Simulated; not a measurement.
# SnTe: a trial structure relaxed

The task: take a trial cell of SnTe to zero force and stress.

Program: an electronic-structure code. Level of theory: DFT PBE, scalar-relativistic, plane waves, PAW. These are calculated values, not measurements.

3 further runs of the same task are left out: 1 that didn't finish, 2 set aside as unsound or not needed.

**What was measured.**

“Experimental search for the origin of low-energy modes in topological materials”, 2017, arxiv:1709.04000 reports, for a bulk crystal of SnTe: lattice constant a 6.3129 ± 0.0003 Å.

How close the calculation comes is told below.

## Step 1: The structure to begin with

Symmetry: Fm-3m, No. 225, cubic system. Conventional cell: a = 6.313 Å, b = 6.313 Å, c = 6.313 Å, α = 90.00°, β = 90.00°, γ = 90.00°. Sn (site symmetry m-3m) is surrounded by 6 Te at 3.16 Å. Te (site symmetry m-3m) is surrounded by 6 Sn at 3.16 Å.

Structure file:

```cif
data_structure
_symmetry_space_group_name_H-M 'Fm-3m'
_symmetry_Int_Tables_number 225
_cell_length_a 6.3130
_cell_length_b 6.3130
_cell_length_c 6.3130
_cell_angle_alpha 90.000
_cell_angle_beta 90.000
_cell_angle_gamma 90.000
_cell_volume 251.60
loop_
_atom_site_label
_atom_site_type_symbol
_atom_site_symmetry_multiplicity
_atom_site_Wyckoff_symbol
_atom_site_fract_x
_atom_site_fract_y
_atom_site_fract_z
_atom_site_occupancy
Sn1 Sn 4 a 0.00000 0.00000 0.00000 1
Te1 Te 4 b 0.50000 0.00000 0.00000 1
```

The start is a polymorph listed in a database, not an invented cell.

## Step 2: The guess as it stands, on a coarse mesh

The input, input.yaml:

```yaml
crystal:
  lattice:
    - [0.0, 3.1565001, 3.1565001]
    - [3.1565001, 0.0, 3.1565001]
    - [3.1565001, 3.1565001, 0.0]
  atoms:
    - { symbol: Sn, position: [0.0, 0.0, 0.0] }
    - { symbol: Te, position: [0.5, 0.5, 0.5] }
basis:
  ecutwfc: 420
kpoints:
  mp_grid: { grid: [6, 6, 6] }
hamiltonian:
  xc: pbe
scf:
  occupations: { method: gaussian, width: 0.1 }
  lower_state_search: "off"
output:
  forces: true
  stress: true
  eigenvalues: true
```

Started as:

```console
$ dft run input.yaml --threads 1 --pin off --max-ram 2560MiB --backend cpu --events-out ev --progress --plain --runs-dir out
```

Standard output (excerpt; [...] marks lines left out):

```text
[...]
SCF converged after 6 iterations
Free energy (F): -13004.729255 eV
[...]
E sigma→0 (E₀):  -13004.728366 eV
Entropy (-TS):   -0.001779 eV (-0.890 meV/atom)
Fermi energy:    9.659562 eV
[...]
--- Forces (eV/Å), atoms counted from 1 ---
  atom   1  Sn    -0.00000000    -0.00000000     0.00000000
  atom   2  Te     0.00000000    -0.00000000     0.00000000
[...]
--- Stress (GPa, compression-positive) ---
        2.019153       0.000000      -0.000000
       -0.000000       2.019153       0.000000
        0.000000      -0.000000       2.019153
  P = ⅓ Tr σ = 2.0192 GPa (20.192 kbar)
--- Band table (eV; the first three rows and the last of 16) ---
  k-point 0: bands = ["-27.4480", "-27.4480", "-27.4441", "-27.4441", "-27.4441", "-12.3112", "-12.3112", "-12.3065", "-12.3065", "-12.3065", "-3.1626", "4.9008", "7.4743", "7.4743", "7.4743", "12.9433", "12.9433", "12.9433", "14.3876"]
[...]
```

Wall time 0.77 s (1 thread of Intel Xeon 6975P-C (Granite Rapids), shared host); peak memory 0.35 GiB.

From the probe: pressure 2.0 GPa, largest force 0.00 eV/Å, gap on this mesh 0.08 eV. The relaxation goes to the converged mesh at once.

## Step 3: Full relaxation

The input, input.yaml:

```yaml
crystal:
  lattice:
    - [0.0, 3.1565001, 3.1565001]
    - [3.1565001, 0.0, 3.1565001]
    - [3.1565001, 3.1565001, 0.0]
  atoms:
    - { symbol: Sn, position: [0.0, 0.0, 0.0] }
    - { symbol: Te, position: [0.5, 0.5, 0.5] }
basis:
  ecutwfc: 420
kpoints:
  mp_grid: { grid: [10, 10, 10] }
hamiltonian:
  xc: pbe
scf:
  occupations: { method: gaussian, width: 0.01 }
output:
  forces: true
  stress: true
  eigenvalues: true
  write_density: true
  write_potential: true
  elf: true
  volumetric_format: npy
relax:
  adjacent_minimum: "off"
  f_tol: 0.01
  max_steps: 80
  cell: { stress_tol: 0.05 }
```

Started as:

```console
$ dft run input.yaml --threads 1 --pin off --max-ram 2560MiB --backend cpu --events-out ev --progress --plain --runs-dir out
```

Standard output:

```text
Warning: RAYON_NUM_THREADS=1 ignored (pool sized by the plan → 1); use --threads N
Engine: dft, x86_64-unknown-linux-gnu
Pseudopotentials: kind: paw
Pseudopotential: Sn, paw, valence charge 14, recommended cutoff 420 eV (normal), Sn.paw
Pseudopotential: Te, paw, valence charge 16, recommended cutoff 420 eV (normal), Te.paw
Functional definition: PBE
  parameter kappa = 0.804
  parameter beta = 0.06672455060314922
  exchange = pbe_x(kappa = kappa, mu = beta*pi^2/3)
  correlation = pbe_c(beta = beta)
Crystal: 2 atoms, lattice volume = 62.900 Å³
Basis set: ecut = 420 eV, 1243 PW (Γ), exchange–correlation on 60×60×60 points (8 copies of the dense FFT grid, shifted against one another)
Bands: 19, of which v1, the nominal top of the filled ones, is band 15 counted from 1 (14 counted from 0)
Symmetry: 48 space group operations
Space group: Fm-3m (ITA 225), of the structure as read, at distance tolerance 4.0e-5 Å
k-points: 47 of 1000
Non-local potential: Sn, projectors of the file, l = 0: 2, l = 1: 2, l = 2: 2, l = 3: 2
Non-local potential: Te, projectors of the file, l = 0: 2, l = 1: 2, l = 2: 2, l = 3: 2
PAW form: soft (Blöchl's): semilocal exchange-correlation on the pseudo side does not see the compensation charge
PAW one-centre angular grid: Sn, 590 points (default); XC on 64 Gauss nodes
PAW one-centre angular grid: Te, 590 points (default); XC on 64 Gauss nodes
Initial density: superposition of atomic densities (neutral atoms: chi_scale 0, normalization atom), corrected by the library's trained network
Initial wavefunctions: pseudopotential atomic-orbital guess
Functional: x = pbe(κ = 0.804, μ = 0.2195149727645171), c = pbe(β = 0.06672455060314922)
SCF iter   1: F=—  HF=-13004.730079 eV  |F-HF|=—  |Δ(HF+E_count)|=         —  Δρ=5.91e-4  dr2=2.06e-4  ethr=1.77e-3  ⟨swp⟩=6.6  Hψ=4840  notcnv=0
preconditioner: auto → none  [insulator: Δε(μ)=0.078 eV  Ē_g=8.643 eV  σ=0.010 eV  W_gap=1.00  n_scr=14 (ndim 8)  ℏωp=14.8 eV  f_vac=0.009  D(μ)=0.00/eV (n_scr^D=0)  ε∞_Penn≈3.9]
SCF iter   2: F=—  HF=-13004.728554 eV  |F-HF|=—  |Δ(HF+E_count)|=   1.52e-3  Δρ=4.03e-4  dr2=7.57e-5  ethr=6.88e-7  ⟨swp⟩=3.3  Hψ=2486  notcnv=0
SCF iter   3: F=—  HF=-13004.728564 eV  |F-HF|=—  |Δ(HF+E_count)|=   9.59e-6  Δρ=1.61e-4  dr2=1.13e-5  ethr=2.52e-7  ⟨swp⟩=2.0  Hψ=1375  notcnv=0
SCF iter   4: F=—  HF=-13004.728583 eV  |F-HF|=—  |Δ(HF+E_count)|=   1.92e-5  Δρ=4.60e-5  dr2=1.27e-6  ethr=3.75e-8  ⟨swp⟩=2.0  Hψ=1598  notcnv=0
SCF iter   5: F=—  HF=-13004.728583 eV  |F-HF|=—  |Δ(HF+E_count)|=   2.58e-7  Δρ=2.32e-5  dr2=3.08e-7  ethr=4.22e-9  ⟨swp⟩=3.0  Hψ=1481  notcnv=0
SCF iter   6: F=-13004.728583 eV  HF=-13004.728583 eV  |F-HF|=1.19e-8  |Δ(HF+E_count)|=   2.10e-7  Δρ=3.87e-6  dr2=8.24e-9  ethr=3.33e-10  ⟨swp⟩=10.4  Hψ=6938  notcnv=0
SCF 1 converged in 6 iterations: F = -13004.728583 eV  dr2 = 8.24e-9
relax step   1: F+E_penalty+E_count = -13004.72858308 eV  Δ(F+E_penalty+E_count) = +0.000e0 eV  max|allowed force component| = 2.136e-29 eV/Å  Δτ_max = 0.0000 Å  P = +2.015 GPa  Ω = 62.900 Å³  (6 SCF iters, dr2 threshold 1.00e-7 eV, accepted)
Crystal: 2 atoms, lattice volume = 66.673 Å³
Basis set: ecut = 420 eV, 1291 PW (Γ), exchange–correlation on 60×60×60 points (8 copies of the dense FFT grid, shifted against one another)
Initial density: handed on by an earlier stage of this run
Initial wavefunctions: those handed on with the density
iter 1 solved again at ethr=1.37e-5 eV; its pass at ethr=3.10e-3 eV (dr2=4.12e-3 eV) is discarded
SCF iter   1: F=—  HF=-13004.745426 eV  |F-HF|=—  |Δ(HF+E_count)|=         —  Δρ=1.60e-3  dr2=3.99e-3  ethr=1.37e-5  ⟨swp⟩=2.2  Hψ=6105  notcnv=0
preconditioner: auto → none  [insulator: Δε(μ)=0.097 eV  Ē_g=8.383 eV  σ=0.010 eV  W_gap=1.00  n_scr=14 (ndim 8)  ℏωp=14.4 eV  f_vac=0.018  D(μ)=0.00/eV (n_scr^D=0)  ε∞_Penn≈3.9]
SCF iter   2: F=—  HF=-13004.744585 eV  |F-HF|=—  |Δ(HF+E_count)|=   8.41e-4  Δρ=5.71e-4  dr2=4.47e-4  ethr=1.33e-5  ⟨swp⟩=3.0  Hψ=1465  notcnv=0
SCF iter   3: F=—  HF=-13004.744523 eV  |F-HF|=—  |Δ(HF+E_count)|=   6.15e-5  Δρ=2.89e-4  dr2=6.89e-5  ethr=1.49e-6  ⟨swp⟩=2.0  Hψ=1266  notcnv=0
SCF iter   4: F=—  HF=-13004.744548 eV  |F-HF|=—  |Δ(HF+E_count)|=   2.42e-5  Δρ=8.30e-5  dr2=4.28e-6  ethr=2.30e-7  ⟨swp⟩=2.1  Hψ=1333  notcnv=0
SCF iter   5: F=—  HF=-13004.744547 eV  |F-HF|=—  |Δ(HF+E_count)|=   2.67e-7  Δρ=2.43e-5  dr2=2.53e-7  ethr=1.43e-8  ⟨swp⟩=2.0  Hψ=1355  notcnv=0
SCF iter   6: F=-13004.744547 eV  HF=-13004.744547 eV  |F-HF|=6.84e-8  |Δ(HF+E_count)|=   6.80e-8  Δρ=8.89e-6  dr2=5.06e-8  ethr=6.67e-10  ⟨swp⟩=10.6  Hψ=6827  notcnv=0
SCF 2 converged in 6 iterations: F = -13004.744547 eV  dr2 = 5.06e-8
relax step   2: F+E_penalty+E_count = -13004.74454724 eV  Δ(F+E_penalty+E_count) = -1.596e-2 eV  max|allowed force component| = 1.635e-29 eV/Å  Δτ_max = 0.0000 Å  P = -0.477 GPa  Ω = 66.673 Å³  energy of the carried Pulay correction = -6.570e-4 eV  (6 SCF iters, dr2 threshold 2.00e-7 eV, accepted)
Crystal: 2 atoms, lattice volume = 65.916 Å³
iter 1 solved again at ethr=5.67e-7 eV; its pass at ethr=3.10e-3 eV (dr2=1.70e-4 eV) is discarded
SCF iter   1: F=—  HF=-13004.745913 eV  |F-HF|=—  |Δ(HF+E_count)|=         —  Δρ=2.96e-4  dr2=1.38e-4  ethr=5.67e-7  ⟨swp⟩=3.0  Hψ=5764  notcnv=0
preconditioner: auto → none  [insulator: Δε(μ)=0.053 eV  Ē_g=8.420 eV  σ=0.010 eV  W_gap=1.00  n_scr=14 (ndim 8)  ℏωp=14.5 eV  f_vac=0.012  D(μ)=0.00/eV (n_scr^D=0)  ε∞_Penn≈4.0]
SCF iter   2: F=—  HF=-13004.745880 eV  |F-HF|=—  |Δ(HF+E_count)|=   3.28e-5  Δρ=1.09e-4  dr2=1.64e-5  ethr=4.60e-7  ⟨swp⟩=2.0  Hψ=1168  notcnv=0
SCF iter   3: F=—  HF=-13004.745877 eV  |F-HF|=—  |Δ(HF+E_count)|=   2.42e-6  Δρ=5.30e-5  dr2=2.49e-6  ethr=5.48e-8  ⟨swp⟩=2.0  Hψ=1074  notcnv=0
SCF iter   4: F=-13004.745878 eV  HF=-13004.745878 eV  |F-HF|=2.86e-8  |Δ(HF+E_count)|=   8.14e-7  Δρ=1.32e-5  dr2=1.21e-7  ethr=6.67e-10  ⟨swp⟩=7.3  Hψ=5932  notcnv=0
SCF 3 converged in 4 iterations: F = -13004.745878 eV  dr2 = 1.21e-7
relax step   3: F+E_penalty+E_count = -13004.74587809 eV  Δ(F+E_penalty+E_count) = -1.331e-3 eV  max|allowed force component| = 5.851e-30 eV/Å  Δτ_max = 0.0000 Å  P = -0.027 GPa  Ω = 65.916 Å³  energy of the carried Pulay correction = -5.282e-4 eV  (4 SCF iters, dr2 threshold 2.00e-7 eV, accepted)
Basis set: ecut = 420 eV, 1243 PW (Γ), exchange–correlation on 64×64×64 points (8 copies of the dense FFT grid, shifted against one another)
Initial wavefunctions: pseudopotential atomic-orbital guess (no wavefunctions were taken with the density)
iter 1 solved again at ethr=1.74e-7 eV; its pass at ethr=3.10e-3 eV (dr2=5.22e-5 eV) is discarded
SCF iter   1: F=—  HF=-13004.745756 eV  |F-HF|=—  |Δ(HF+E_count)|=         —  Δρ=2.41e-4  dr2=1.10e-6  ethr=1.74e-7  ⟨swp⟩=3.2  Hψ=7296  notcnv=0
preconditioner: auto → none  [insulator: Δε(μ)=0.055 eV  Ē_g=8.422 eV  σ=0.010 eV  W_gap=1.00  n_scr=14 (ndim 8)  ℏωp=14.5 eV  f_vac=0.013  D(μ)=0.00/eV (n_scr^D=0)  ε∞_Penn≈3.9]
SCF iter   2: F=—  HF=-13004.746230 eV  |F-HF|=—  |Δ(HF+E_count)|=   4.74e-4  Δρ=1.20e-4  dr2=2.37e-7  ethr=3.67e-9  ⟨swp⟩=2.8  Hψ=1412  notcnv=0
SCF iter   3: F=—  HF=-13004.746385 eV  |F-HF|=—  |Δ(HF+E_count)|=   1.55e-4  Δρ=1.27e-5  dr2=8.82e-9  ethr=7.91e-10  ⟨swp⟩=2.0  Hψ=1108  notcnv=0
SCF iter   4: F=—  HF=-13004.746386 eV  |F-HF|=—  |Δ(HF+E_count)|=   1.67e-6  Δρ=1.83e-6  dr2=3.09e-9  ethr=2.94e-11  ⟨swp⟩=2.0  Hψ=1598  notcnv=0
SCF iter   5: F=—  HF=-13004.746387 eV  |F-HF|=—  |Δ(HF+E_count)|=   1.73e-8  Δρ=2.53e-7  dr2=3.43e-11  ethr=1.03e-11  ⟨swp⟩=2.1  Hψ=1177  notcnv=0
SCF iter   6: F=-13004.746387 eV  HF=-13004.746387 eV  |F-HF|=5.46e-12  |Δ(HF+E_count)|=  5.46e-12  Δρ=3.20e-8  dr2=5.29e-13  ethr=1.00e-12  ⟨swp⟩=6.7  Hψ=4004  notcnv=0
SCF 4 converged in 6 iterations: F = -13004.746387 eV  dr2 = 5.29e-13
relax step   4: F+E_penalty+E_count = -13004.74638651 eV  Δ(F+E_penalty+E_count) = -5.084e-4 eV  max|allowed force component| = 7.889e-30 eV/Å  Δτ_max = 0.0000 Å  P = -0.030 GPa  Ω = 65.916 Å³  stress off target by 2.96e-2 GPa  SCF on the basis re-selected at this cell (its energy is not comparable with the rows above)  (6 SCF iters)
basis re-selected at this cell: Δ(F+E_penalty+E_count) = -5.084e-4 eV, ΔP = -0.003 GPa vs the last step (what re-selecting the basis moved, of the pressure what is left beyond the Pulay correction that the steps carried, after the strain that the cell walked since its last selection, with what the two solves' SCF thresholds leave and, on support functions, any second-order correction that the steps lacked; it is no measure of the basis error at this ecutwfc). The dense FFT grid was sized anew with the basis: this SCF ran on 32×32×32 points, the steps before it on 30×30×30, so part of this shift can come from that change (see relax.cell in the input reference). This SCF's stress stands 2.96e-2 GPa from its target on what of the cell is left free (relax.cell.stress_tol is 5.00e-2 GPa) and its largest allowed force component is 7.89e-30 eV/Å (relax.f_tol is 1.00e-2 eV/Å): within both
SCF converged after 6 iterations
Free energy (F): -13004.746387 eV
Harris-Foulkes:  -13004.746387 eV  (|F-HF|=5.46e-12)
Internal energy: -13004.746386 eV  (E = F + TS)
E sigma→0 (E₀):  -13004.746386 eV
Entropy (-TS):   -0.000000 eV (-0.000 meV/atom)
Fermi energy:    8.932403 eV
--- Per-component energies (eV) ---
  E_band       = -373.231709
  E_kinetic    = 364.888684
  E_local      = -2232.978828  (includes V_loc(G=0)·N_el)
  E_nonlocal   = -343.137714
  E_hartree    = 1384.076298
  E_xc         = -507.207288
  E_vxc        = -200.217653  (∫ρ·V_xc dr)
  E_paw        = -8795.374077  (= ΣΔE_a)
  E_vpaw       = -729.938652  (= ΣTr[D̂ρ^β])
  E_aug_tail   = -0.000184  (compensation charges beyond the density's cutoff)
  E_ewald      = -2875.013277
  E_smearing   = -0.000000  (= −TS)
  E_closure    = 0.000000  (closes the sum)
  Σ components = -13004.746387   (vs F -13004.746387, Δ=0.00e0)
--- Forces (eV/Å), atoms counted from 1 ---
  atom   1  Sn    -0.00000000    -0.00000000     0.00000000
  atom   2  Te     0.00000000     0.00000000     0.00000000
  max |Σ_I F_I| component: 1.37e-29 eV/Å
--- Stress (GPa, compression-positive) ---
       -0.029629      -0.000000      -0.000000
       -0.000000      -0.029629      -0.000000
       -0.000000      -0.000000      -0.029629
  P = ⅓ Tr σ = -0.0296 GPa (-0.296 kbar)
--- Band table (eV; the first three rows and the last of 47) ---
  k-point 0: bands = ["-28.0081", "-28.0081", "-28.0052", "-28.0052", "-28.0052", "-12.9774", "-12.9774", "-12.9753", "-12.9753", "-12.9753", "-3.5156", "4.0355", "6.9099", "6.9099", "6.9099", "12.1519", "12.1519", "12.1519", "13.7793"]
  k-point 1: bands = ["-28.0081", "-28.0081", "-28.0052", "-28.0051", "-28.0051", "-12.9777", "-12.9777", "-12.9752", "-12.9749", "-12.9749", "-3.4377", "3.6412", "6.9243", "6.9243", "7.1840", "11.7236", "11.7236", "11.7301", "13.7169"]
  k-point 2: bands = ["-28.0081", "-28.0081", "-28.0051", "-28.0050", "-28.0050", "-12.9789", "-12.9789", "-12.9749", "-12.9735", "-12.9735", "-3.2135", "2.7945", "6.9736", "6.9736", "7.6882", "10.9056", "10.9056", "10.9158", "13.8595"]
  k-point 46: bands = ["-28.0083", "-28.0078", "-28.0050", "-28.0046", "-28.0042", "-12.9872", "-12.9772", "-12.9744", "-12.9709", "-12.9669", "-2.0391", "1.7661", "4.1681", "4.6735", "7.6270", "10.3025", "12.8979", "14.0022", "14.2866"]
--- Relaxed structure (3 steps of the walk, 3 accepted, 1 SCFs on fresh bases) ---
  F+E_penalty+E_count = -13004.74638651 eV   max|allowed force component| = 7.889e-30 eV/Å   (the final SCF, on the basis selected at the relaxed cell)
  cell:  # Å, volume = 65.9158 Å³
    - [-1.0700281269080738e-33, 3.206170174827838, 3.206170174827838]
    - [3.206170174827838, -2.038148813158236e-33, 3.206170174827838]
    - [3.206170174827838, 3.206170174827838, 1.5286116098686776e-34]
  atoms:
    - { symbol: Sn, position: [-5.720130732284424e-36, 5.7201307322890476e-36, 6.991270895026242e-36] }
    - { symbol: Te, position: [0.5, 0.5, 0.5] }
```

Run time: 7.9 s. Hardware: 1 thread of Intel Xeon 6975P-C (Granite Rapids), shared host; peak memory 0.42 GiB.

The steps of the relaxation:

| step | E - E(step 1) (eV/cell) | largest force component (eV/Å) | pressure (GPa) | volume (Å³) |
| --- | --- | --- | --- | --- |
| 1 | 0.0000 | 0.0000 | 2.01 | 62.90 |
| 2 | -0.0160 | 0.0000 | -0.48 | 66.67 |
| 3 | -0.0173 | 0.0000 | -0.03 | 65.92 |
| 4 | -0.0178 | 0.0000 | -0.03 | 65.92 |

Step 1 is the start. Step 4 repeats the geometry before it on a plane-wave basis chosen anew for that cell, so its energy need not be comparable with the rows above.

Lengths and angles in the start's conventional setting:

|  | before | after | change |
| --- | --- | --- | --- |
| a (Å) | 6.313 | 6.412 | +1.6 % |
| b (Å) | 6.313 | 6.412 | +1.6 % |
| c (Å) | 6.313 | 6.412 | +1.6 % |
| volume (Å³/atom) | 31.45 | 32.96 | +4.8 % |
| shortest distance (Å) | 3.157 | 3.206 | +1.6 % |
| space group (0.01 Å) | Fm-3m | Fm-3m | same |

Forces and stress were held to the start's 48 operations: a distortion of lower symmetry was not tested.

The maps below are laid out on this run's own conventional cell (a, b, c = 6.412, 6.412, 6.412 Å).

Density in a lattice plane of the grid's cell (edges 6.41 and 6.41 Å, at 0.000 of the third edge), which holds Sn and Te.

Ten even steps from '0' (0.05 e/Å³) to '9' (16.48 e/Å³):
```
641000000025752000000014
110000000001210000000001
000000000000000000000000
000000000000000000000000
000000000000000000000000
000000000000000000000000
000000000000000000000000
210000000001110000000001
752000000014641000000025
973000000027972000000037
752000000014641000000025
210000000001110000000001
000000000000000000000000
000000000000000000000000
000000000000000000000000
000000000000000000000000
000000000000000000000000
110000000001210000000001
641000000025752000000014
972000000037973000000027
```
Columns run along the first of these edges and rows up along the second, over one cell in 24 and 20 even steps from the bottom left corner. Atoms in the plane (fractional): Sn at (0.00, 0.00), Sn at (0.50, 0.50), Te at (0.00, 0.50), Te at (0.50, 1.00).

ELF in the same plane.

Values, 12 rows by 12 columns:
```
0.12 0.30 0.33 0.38 0.62 0.40 0.17 0.40 0.62 0.38 0.33 0.29
0.34 0.33 0.24 0.18 0.54 0.62 0.58 0.62 0.54 0.18 0.24 0.33
0.46 0.38 0.18 0.05 0.18 0.38 0.46 0.38 0.18 0.07 0.18 0.38
0.58 0.62 0.54 0.18 0.24 0.33 0.34 0.33 0.24 0.18 0.54 0.62
0.17 0.40 0.62 0.38 0.33 0.30 0.12 0.29 0.33 0.38 0.62 0.40
0.20 0.17 0.58 0.46 0.34 0.12 0.00 0.12 0.34 0.46 0.58 0.17
0.17 0.40 0.62 0.38 0.33 0.29 0.12 0.30 0.33 0.38 0.62 0.40
0.58 0.62 0.54 0.18 0.24 0.33 0.34 0.33 0.24 0.18 0.54 0.62
0.46 0.38 0.18 0.07 0.18 0.38 0.46 0.38 0.18 0.05 0.18 0.38
0.34 0.33 0.24 0.18 0.54 0.62 0.58 0.62 0.54 0.18 0.24 0.33
0.12 0.29 0.33 0.38 0.62 0.40 0.17 0.40 0.62 0.38 0.33 0.30
0.00 0.12 0.34 0.46 0.58 0.17 0.20 0.17 0.58 0.46 0.34 0.12
```
Columns run along the first of these edges and rows up along the second, over one cell in 12 and 12 even steps from the bottom left corner. Atoms in the plane (fractional): Sn at (0.00, 0.00), Sn at (0.50, 0.50), Te at (0.00, 0.50), Te at (0.50, 1.00).

Both are smooth fields of the valence electrons: close to the nuclei they are not physical.

Maxima of ELF outside the ion cores: 0.65 on the Te–Sn line, 1.3 Å from Te; 0.65 beside Te, off the lines to its neighbours, 1.3 Å from Te.

## Step 4: Results

| quantity | value |
| --- | --- |
| symmetry at the end (tolerance 0.02 Å) | space group Fm-3m (No. 225) |
| conventional cell | a = 6.412 Å, b = 6.412 Å, c = 6.412 Å, α = 90.00°, β = 90.00°, γ = 90.00° |
| volume | 32.96 Å³/atom |
| energy over the elements, grey Sn | -0.29 eV/atom |
| gap on the mesh | 0.06 eV |

In words: The space group Fm-3m (No. 225) is kept, and the volume per atom grows by 4.8 % from the first guess. A negative formation energy is needed for stability but isn't enough; other structures and compounds were not set against it here. No finished test with a distortion of lower symmetry is shown, so the end may be a saddle point. These runs have no spin-orbit coupling; with Te it would split and shift bands. Against the measured lattice constant a of SnTe, 6.3129 Å (“Experimental search for the origin of low-energy modes in topological materials”, 2017, arxiv:1709.04000), the calculated 6.412 Å is off by +1.6 %. 3 values of this kind are on record in papers (6.3129 to 6.327 Å); this one was drawn at random among those near their median, those with a stated uncertainty first. That is the cell relaxed with PBE. The calculation is for a static lattice.

Real SnTe has a narrow gap, which semilocal functionals close or nearly close; near the undistorted cell a metallic reading is the functional's, not the solid's.
